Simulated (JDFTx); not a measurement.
The system is Cu2S.

```
Cu S
1.0
     0.00000    2.77648    2.77648
     2.77648    0.00000    2.77648
     2.77648    2.77648    0.00000
Cu S
2 1
Direct
  0.25000 0.25000 0.25000
  0.75000 0.75000 0.75000
  0.00000 0.00000 0.00000
```

The cell comes from a database or a generator and needn't be the stable form of this composition.

- Program: JDFTx 1.7.0 (patched build)
- Task: single point
- Functional: PBE
- Potentials or basis: PseudoDojo-SR-PBE-0.5-standard
- Cutoff: 1252 eV
- Density cutoff: 10014 eV
- k mesh: 8 × 8 × 8
- Occupations: fermi-dirac, width 0.05 eV
- Spin: no spin polarisation

On this cell: largest force zero by symmetry; band gap on the k mesh none (metal or under the smearing width).

The same run follows on a disturbed copy (atoms moved at random, drawn with an rms of 0.05 Å):

```
Cu S
1.0
     0.00000    2.77648    2.77648
     2.77648    0.00000    2.77648
     2.77648    2.77648    0.00000
Cu S
2 1
Cartesian
  1.4039 1.3952 1.3380
  4.1435 4.1479 4.1534
  0.0198 -0.0177 -0.0079
```

Task: What does the disturbed cell give?

Result: The energy (extrapolated to zero smearing) moves by +0.9 meV/atom; largest force 0.102 eV/Å; band gap on the k mesh none (metal or under the smearing width).

Forces in eV/Å, atoms in the order of the input:
```
Cu  -0.073 -0.036  0.061
Cu   0.058  0.038 -0.066
S    0.015 -0.002  0.005
```

Caveats: the run has no spin polarisation.

Of two timed runs behind this (PBE single point; inputs of 3 atoms), the shorter took 2.4 min of wall time and the longer 19 min, on one thread of Intel Xeon Platinum 8488C (Sapphire Rapids). Launch command: `jdftx -c 1 -i Cu2S.in -o Cu2S.out`. The hosts were shared with other jobs.
